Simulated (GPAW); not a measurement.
# MgTe (Fm-3m) in GPAW: convergence with basis set

Aim: find how far basis set must go before the results for MgTe settle, at PBE. This setting moves, with any that are tied to it; all else stays.

Program: GPAW 26.7.0. These are calculated values, not measurements. Logs are shortened: lines on timing, memory, paths and dates and some standing lists are left out, and cuts for length are marked. The log counts tension as positive stress, the text compression.

## 1. The crystal as given

Symmetry: Fm-3m, No. 225, cubic system. The conventional cell has a = 5.945 Å, b = 5.945 Å, c = 5.945 Å, α = 90.00°, β = 90.00°, γ = 90.00°. Te (site symmetry m-3m) is surrounded by 6 Mg at 2.97 Å. Mg (site symmetry m-3m) has 6 Te at 2.97 Å as nearest neighbours.

The cell comes from a database or a generator and needn't be the stable form of this composition.

## 2. With basis set lcao:sz(dzp)

run.py

```python
from ase.dft.bandgap import bandgap
from ase.io import read, write
from gpaw import GPAW

atoms = read('POSCAR')

calc = GPAW(mode='lcao',
            h=0.16,
            basis='sz(dzp)',
            xc='PBE',
            kpts={'size': (8, 8, 8), 'gamma': True},
            occupations={'name': 'fermi-dirac', 'width': 0.05},
            convergence={'density': 1e-05, 'energy': 1e-05},
            maxiter=100,
            txt='gpaw.txt')
atoms.calc = calc
energy = atoms.get_potential_energy()
forces = atoms.get_forces()
calc.write('gs.gpw')
write('result.traj', atoms)
print(f'Energy: {energy:.6f} eV')
print('Forces (eV/A):')
print(forces.round(4))
print('Fermi level:', round(calc.get_fermi_level(), 4), 'eV')
print(f'Gap: {bandgap(calc)[0]:.4f} eV, direct: {bandgap(calc, direct=True)[0]:.4f} eV')
```

POSCAR

```
MgTe
1.0
    0.0000000000      2.9723952200      2.9723952200
    2.9723952200      0.0000000000      2.9723952200
    2.9723952200      2.9723952200      0.0000000000
Te Mg
1 1
Direct
    0.5000000000      0.5000000000      0.5000000000
    0.0000000000      0.0000000000      0.0000000000
```

Potentials or basis: GPAW PAW data sets (gpaw-data 1.2.1), lcao:sz(dzp).

Run with:

```bash
$ OMP_NUM_THREADS=1 python run.py
```

Run time: 37 s. Hardware: 1 thread of INTEL XEON PLATINUM 8581C at 2.10GHz (Emerald Rapids), shared host; peak memory 0.17 GiB.

Results:

```yaml
Free_energy: -5.5314 eV
Band_gap_on_the_k_mesh: 0.47 eV, indirect (least direct gap 2.10 eV)
```

## 3. With basis set lcao:szp(dzp)

run.py: that of step 2 with these lines changed.

```diff
@@ -8,3 +8,3 @@
             h=0.16,
-            basis='sz(dzp)',
+            basis='szp(dzp)',
             xc='PBE',
```

POSCAR is that of step 2.

Potentials or basis: GPAW PAW data sets (gpaw-data 1.2.1), lcao:szp(dzp).

Run with:

```bash
$ OMP_NUM_THREADS=1 python run.py
```

It took 73 s on 1 thread of INTEL XEON PLATINUM 8581C at 2.10GHz (Emerald Rapids), shared host; peak memory 0.18 GiB.

What came out:

| Quantity | Value |
| --- | --- |
| Free energy | -5.6222 eV |
| Band gap on the k mesh | 0.32 eV, indirect (least direct gap 2.11 eV) |

## 4. With basis set lcao:dz(dzp)

run.py: that of step 3 with these lines changed.

```diff
@@ -8,3 +8,3 @@
             h=0.16,
-            basis='szp(dzp)',
+            basis='dz(dzp)',
             xc='PBE',
```

POSCAR is that of step 3.

Potentials or basis: GPAW PAW data sets (gpaw-data 1.2.1), lcao:dz(dzp).

Run with:

```bash
$ OMP_NUM_THREADS=1 python run.py
```

It took 51 s on 1 thread of INTEL XEON PLATINUM 8581C at 2.10GHz (Emerald Rapids), shared host; peak memory 0.18 GiB.

Results:

| Item | Value |
| --- | --- |
| Free energy | -5.8236 eV |
| Band gap on the k mesh | 0.59 eV, indirect (least direct gap 2.14 eV) |

## 5. With basis set lcao:dzp

run.py: that of step 4 with these lines changed.

```diff
@@ -8,3 +8,3 @@
             h=0.16,
-            basis='dz(dzp)',
+            basis='dzp',
             xc='PBE',
```

POSCAR is that of step 4.

Potentials or basis: GPAW PAW data sets (gpaw-data 1.2.1), lcao:dzp.

Run with:

```bash
$ OMP_NUM_THREADS=1 python run.py
```

It took 89 s on 1 thread of INTEL XEON PLATINUM 8581C at 2.10GHz (Emerald Rapids), shared host; peak memory 0.19 GiB.

The run converged. Its results:

```
Free energy            : -5.9360 eV
Band gap on the k mesh : 0.44 eV, indirect (least direct gap 2.14 eV)
```

## 6. With basis set fd

run.py: that of step 5 with these lines changed.

```diff
@@ -6,5 +6,4 @@
 
-calc = GPAW(mode='lcao',
+calc = GPAW(mode='fd',
             h=0.16,
-            basis='dzp',
             xc='PBE',
@@ -12,2 +11,3 @@
             occupations={'name': 'fermi-dirac', 'width': 0.05},
+            nbands=16,
             convergence={'density': 1e-05, 'energy': 1e-05},
```

POSCAR is that of step 5.

Potentials or basis: GPAW PAW data sets (gpaw-data 1.2.1), fd.

Run with:

```bash
$ OMP_NUM_THREADS=1 python run.py
```

Wall time 21 s (1 thread of INTEL XEON PLATINUM 8581C at 2.10GHz (Emerald Rapids), shared host); peak memory 0.24 GiB.

It converged, with:

```yaml
Free_energy: -6.4559 eV
Band_gap_on_the_k_mesh: 0.45 eV, indirect (least direct gap 2.21 eV)
```

## 7. With basis set pw

run.py: that of step 6 with these lines changed.

```diff
@@ -2,3 +2,4 @@
 from ase.io import read, write
-from gpaw import GPAW
+from ase.units import GPa
+from gpaw import GPAW, PW
 
@@ -6,4 +7,3 @@
 
-calc = GPAW(mode='fd',
-            h=0.16,
+calc = GPAW(mode=PW(800),
             xc='PBE',
@@ -18,2 +18,3 @@
 forces = atoms.get_forces()
+stress = atoms.get_stress()
 calc.write('gs.gpw')
@@ -23,2 +24,3 @@
 print(forces.round(4))
+print('Stress (GPa):', (stress / GPa).round(3))
 print('Fermi level:', round(calc.get_fermi_level(), 4), 'eV')
```

POSCAR is that of step 6.

Potentials or basis: GPAW PAW data sets (gpaw-data 1.2.1), pw.

Run with:

```bash
$ OMP_NUM_THREADS=1 python run.py
```

gpaw.txt:

```text
__  _  _
 | _ |_)|_||  |
 |__||  | ||/\| - 26.7.0

Input parameters:
  mode=PW(ecut=800.0),
  convergence={'density': 1e-05, 'energy': 1e-05},
  kpts=MonkhorstPack(size=(8, 8, 8), gamma=True),
  maxiter=100,
  nbands=16,
  occupations=Occupations(name='fermi-dirac', width=0.05),
  xc=XC(name='PBE')

Diagonalizing LCAO Hamiltonian
Converting LCAO to pw mode

                Te

       Mg

Atoms  # Å, Bohr magnetons
|   | symbol |        x |        y |        z |    initial magnetic moments |
|---|--------|----------|----------|----------|-----------------------------|
| 0 |     Te | 2.972395 | 2.972395 | 2.972395 | ( 0.0000,  0.0000,  0.0000) |
| 1 |     Mg | 0.000000 | 0.000000 | 0.000000 | ( 0.0000,  0.0000,  0.0000) |

Unit cell  # Å
| periodic |        x |        y |        z |  lengths |    angles |
|----------|----------|----------|----------|----------|-----------|
|      yes | 0.000000 | 2.972395 | 2.972395 | 4.203602 | 60.000000 |
|      yes | 2.972395 | 0.000000 | 2.972395 | 4.203602 | 60.000000 |
|      yes | 2.972395 | 2.972395 | 0.000000 | 4.203602 | 60.000000 |

Number of symmetries: 48
Symmetry operations  # r_c * U_cc + t_c -> r_c
|    | kind |            matrix            |
|----|------|------------------------------|
|  0 |  σ   |  1, 0, 0,  1, 0,-1,  1,-1, 0 |
|  1 |  C2  |  1, 0, 0,  1,-1, 0,  1, 0,-1 |
|  2 |  E   |  1, 0, 0,  0, 1, 0,  0, 0, 1 |
|  3 |  σ   |  1, 0, 0,  0, 0, 1,  0, 1, 0 |
|  4 |  C4  |  1, 0,-1,  1, 0, 0,  1,-1, 0 |
|  5 |  S6  |  1, 0,-1,  1,-1, 0,  1, 0, 0 |
|  6 |  σ   |  1, 0,-1,  0, 1,-1,  0, 0,-1 |
|  7 |  C3  |  1, 0,-1,  0, 0,-1,  0, 1,-1 |
|  8 |  S6  |  1,-1, 0,  1, 0, 0,  1, 0,-1 |
|  9 |  C4  |  1,-1, 0,  1, 0,-1,  1, 0, 0 |
| 10 |  C3  |  1,-1, 0,  0,-1, 1,  0,-1, 0 |
| 11 |  σ   |  1,-1, 0,  0,-1, 0,  0,-1, 1 |
| 12 |  σ   |  0, 1, 0,  1, 0, 0,  0, 0, 1 |
| 13 |  C4  |  0, 1, 0,  0, 1,-1, -1, 1, 0 |
| 14 |  C3  |  0, 1, 0,  0, 0, 1,  1, 0, 0 |
| 15 |  S6  |  0, 1, 0, -1, 1, 0,  0, 1,-1 |
| 16 |  C2  |  0, 1,-1,  1, 0,-1,  0, 0,-1 |
| 17 |  σ   |  0, 1,-1,  0, 1, 0, -1, 1, 0 |
| 18 |  S4  |  0, 1,-1,  0, 0,-1,  1, 0,-1 |
| 19 |  C4  |  0, 1,-1, -1, 1, 0,  0, 1, 0 |
| 20 |  C3  |  0, 0, 1,  1, 0, 0,  0, 1, 0 |
| 21 |  σ   |  0, 0, 1,  0, 1, 0,  1, 0, 0 |
| 22 |  S6  |  0, 0, 1,  0,-1, 1, -1, 0, 1 |
| 23 |  C4  |  0, 0, 1, -1, 0, 1,  0,-1, 1 |
| 24 |  S4  |  0, 0,-1,  1, 0,-1,  0, 1,-1 |
| 25 |  C3  |  0, 0,-1,  0, 1,-1,  1, 0,-1 |
| 26 |  C2  |  0, 0,-1,  0,-1, 0, -1, 0, 0 |
| 27 |  S6  |  0, 0,-1, -1, 0, 0,  0,-1, 0 |
| 28 |  S4  |  0,-1, 1,  1,-1, 0,  0,-1, 0 |
| 29 |  C4  |  0,-1, 1,  0, 0, 1, -1, 0, 1 |
| 30 |  C2  |  0,-1, 1,  0,-1, 0,  1,-1, 0 |
| 31 |  σ   |  0,-1, 1, -1, 0, 1,  0, 0, 1 |
| 32 |  C3  |  0,-1, 0,  1,-1, 0,  0,-1, 1 |
| 33 |  S6  |  0,-1, 0,  0, 0,-1, -1, 0, 0 |
| 34 |  S4  |  0,-1, 0,  0,-1, 1,  1,-1, 0 |
| 35 |  C2  |  0,-1, 0, -1, 0, 0,  0, 0,-1 |
| 36 |  C2  | -1, 1, 0,  0, 1, 0,  0, 1,-1 |
| 37 |  S6  | -1, 1, 0,  0, 1,-1,  0, 1, 0 |
| 38 |  S4  | -1, 1, 0, -1, 0, 1, -1, 0, 0 |
| 39 |  C3  | -1, 1, 0, -1, 0, 0, -1, 0, 1 |
| 40 |  S6  | -1, 0, 1,  0, 0, 1,  0,-1, 1 |
| 41 |  C2  | -1, 0, 1,  0,-1, 1,  0, 0, 1 |
| 42 |  C3  | -1, 0, 1, -1, 1, 0, -1, 0, 0 |
| 43 |  S4  | -1, 0, 1, -1, 0, 0, -1, 1, 0 |
| 44 |  C2  | -1, 0, 0,  0, 0,-1,  0,-1, 0 |
| 45 |  i   | -1, 0, 0,  0,-1, 0,  0, 0,-1 |
| 46 |  σ   | -1, 0, 0, -1, 1, 0, -1, 0, 1 |
| 47 |  C2  | -1, 0, 0, -1, 0, 1, -1, 1, 0 |

BZ-sampling:
  Number of BZ points: 512
  Number of IBZ points: 29

  Monkhorst-Pack size: [8, 8, 8]
  Monkhorst-Pack shift: [0.0625, 0.0625, 0.0625]

K-points  # in reciprocal-cell coordinates
|     |                                coordinates |     weight |
|-----|--------------------------------------------|------------|
|   0 | (  0.00000000,   0.00000000,   0.00000000) | 0.00195312 |
|   1 | (  0.12500000,   0.12500000,   0.00000000) | 0.01171875 |
|   2 | (  0.12500000,   0.12500000,   0.12500000) | 0.01562500 |
|   3 | (  0.25000000,   0.12500000,   0.12500000) | 0.02343750 |
|   4 | (  0.25000000,   0.25000000,   0.00000000) | 0.01171875 |
|   5 | (  0.25000000,   0.25000000,   0.12500000) | 0.04687500 |
|   6 | (  0.25000000,   0.25000000,   0.25000000) | 0.01562500 |
|   7 | (  0.37500000,   0.25000000,  -0.37500000) | 0.04687500 |
|   8 | (  0.37500000,   0.25000000,   0.12500000) | 0.04687500 |
|   9 | (  0.37500000,   0.25000000,   0.25000000) | 0.04687500 |
| ... |                                            |            |
|  28 | (  0.50000000,   0.50000000,   0.50000000) | 0.00781250 |

Plane wave coefficients: 2733
Cutoff: 800.0 eV

Spin-components: 1 (collinear spins)
Bands:           16
Projectors:      10
Spin-degeneracy: 2
Datatype:        complex128

Parallelization:
  kpt:    1
  domain: 1
  band:   1

Density:
  Valence electrons: 16.0
  Components: 1
  Grid points: [28 28 28]
  Charge: 0.0  # |e|

Potential:
  Grid points: [28 28 28]

species:
  Te:
    name:    Tellurium
    Z:       52.0
    valence: 6
    core:    46
    charge:  0.0  # [|e|]
    compensation charges:
      type: gauss
      rc: 0.36  # [Å]
      lmax: 2
    cutoffs:
      filter: 2.09  # [Å]
      core: 3.17  # [Å]
    projectors
    | kind |    occ | energy [eV] | rcut [Å] |
    |------|--------|-------------|----------|
    |   5s |  2.000 |     -15.089 |    1.180 |
    |   5p |  4.000 |      -5.955 |    1.196 |
    |    s |        |      12.123 |    1.180 |
    |    p |        |      21.256 |    1.196 |
    |    d |        |       0.000 |    1.238 |

    Using partial waves for Te as LCAO basis

  Mg:
    name:    Magnesium
    Z:       12.0
    valence: 10
    core:    2
    charge:  0.0  # [|e|]
    compensation charges:
      type: gauss
      rc: 0.33  # [Å]
      lmax: 2
    cutoffs:
      filter: 1.86  # [Å]
      core: 0.54  # [Å]
    projectors
    | kind |    occ | energy [eV] | rcut [Å] |
    |------|--------|-------------|----------|
    |   2s |  2.000 |     -79.840 |    1.090 |
    |   3s |  2.000 |      -4.705 |    1.090 |
    |   2p |  6.000 |     -46.613 |    1.085 |
    |   3p |  0.000 |      -1.330 |    1.085 |
    |    d |        |       0.000 |    1.037 |

    Using partial waves for Mg as LCAO basis

Reference energy: -190240.328323  # eV

eigensolver:
  PPCG
  Converge bands: occupied
  niter=2

density mixing:
  MSR1-Mixer
  Pratt-step length: 0.05
  Maximum mixing coefficient: 0.75
  Old densities: 10
  SVD Regularization: 0.005
  Good broyden scale: 1.0
  Trust region scale: 1.0
  Backstep threshold: 4.0
  History deletion threshold: 6.0
  Fourier metric: weight=20.0, sigma=0.015

occupation numbers:
  Fermi-Dirac:
    width: 0.0500  # eV

poisson solver:
  ecut: 6400.0  # eV

xc functional:
  name: PBE with 2 nearest neighbor stencil

convergence criteria:
[... 6 lines left out ...]
|iter     | |      energy | eigst |  dens |
|---------|-|-------------|-------|-------|
|iter:   1| |   -6.602161 | +0.00 |       |
|iter:   2| |   -6.575641 | -1.92 | -1.23 |
|iter:   3| |   -6.451860 | -1.75 | -1.27 |
|iter:   4| |   -6.455378 | -3.30 | -1.87 |
|iter:   5| |   -6.456166 | -3.92 | -2.33 |
|iter:   6| |   -6.456180 | -5.50 | -3.28 |
|iter:   7| |   -6.456180c| -6.90 | -4.01 |
|iter:   8| |   -6.456180c| -7.52c| -4.87 |
|iter:   9| |   -6.456180c| -7.99c| -5.47c|

Converged in 9 steps
Energy contributions relative to reference atoms: (reference = -190240.328323)

Energy contributions:
  Kinetic:           9.935498
  Coulomb:          -8.668918
  Zero:              0.171641
  External:          0.000000
  Xc:               -7.894325
  Entropy:          -0.000154
  Spinorbit:         0.000000
  ----------------------------
  Free energy:      -6.456257
  Extrapolated:     -6.456180

dipole moment: (-8.545048, -8.545048, -8.545048)  # |e|*Ang

Fermi level: 5.081
Eigenvalues  # (at kpt = [0.000, 0.000, 0.000])
| band index |      eig [eV] | occ [0-2] |
|------------|---------------|-----------|
|          0 |       -71.402 |     2.000 |
|          1 |       -38.180 |     2.000 |
|          2 |       -38.180 |     2.000 |
|          3 |       -38.180 |     2.000 |
|          4 |        -6.583 |     2.000 |
|          5 |         4.817 |     1.990 |
[... 8 lines left out ...]
|         14 |        13.189 |     0.000 |
|         15 |        13.189 |     0.000 |

Gap: 0.454 eV
Transition (v -> c):
  (s=0, k=0, n=7, [0.00, 0.00, 0.00]) -> (s=0, k=24, n=8, [0.50, 0.50, 0.00])
Direct/indirect transitions are different
Direct gap: 2.213 eV
Transition at: (s=0, k=0, n=7, [0.00, 0.00, 0.00])

Forces  # eV/Ang
|       x |       y |        z |
|---------|---------|----------|
| 0.00000 | 0.00000 | -0.00000 |  # Te   0
| 0.00000 | 0.00000 | -0.00000 |  # Mg   1

Stress tensor  # eV/Ang^3
|         x |         y |         z |
|-----------|-----------|-----------|
| -0.003997 | -0.000000 |  0.000000 |
| -0.000000 | -0.003997 |  0.000000 |
|  0.000000 |  0.000000 | -0.003997 |

# Writing to gs.gpw (mode='')
```

stdout:

```text
Energy: -6.456180 eV
Forces (eV/A):
[[ 0.  0. -0.]
 [ 0.  0. -0.]]
Stress (GPa): [-0.64 -0.64 -0.64  0.    0.   -0.  ]
Fermi level: 5.0807 eV
Gap: 0.4536 eV, direct: 2.2133 eV
```

Wall time 13 s (1 thread of INTEL XEON PLATINUM 8581C at 2.10GHz (Emerald Rapids), shared host); peak memory 0.19 GiB.

Results:

| Quantity | Value |
| --- | --- |
| Free energy | -6.4563 eV |
| Pressure | 0.6 GPa |
| Band gap on the k mesh | 0.45 eV, indirect (least direct gap 2.21 eV) |

## 8. The series at a glance

```tsv
basis set	energy less the tightest run, at zero smearing (meV/atom)	gap on the mesh (eV)	SCF cycles	CPU time (s)	peak memory (GiB)
lcao:sz(dzp)	462.44	0.471	8	37	0.17
lcao:szp(dzp)	417.13	0.317	8	73	0.18
lcao:dz(dzp)	316.30	0.587	8	51	0.18
lcao:dzp	260.16	0.438	8	89	0.19
fd	0.18	0.454	10	21	0.24
pw	0.00	0.454	9	13	0.19
```

Against the tightest run, the energy stays within 1 meV/atom from fd on; the gap on the mesh stays within 0.01 eV from fd on. The tightest run that finished is the yardstick and may itself not be fully converged.

Caveats: spin-orbit coupling is left out, which moves the levels of the heavy elements.
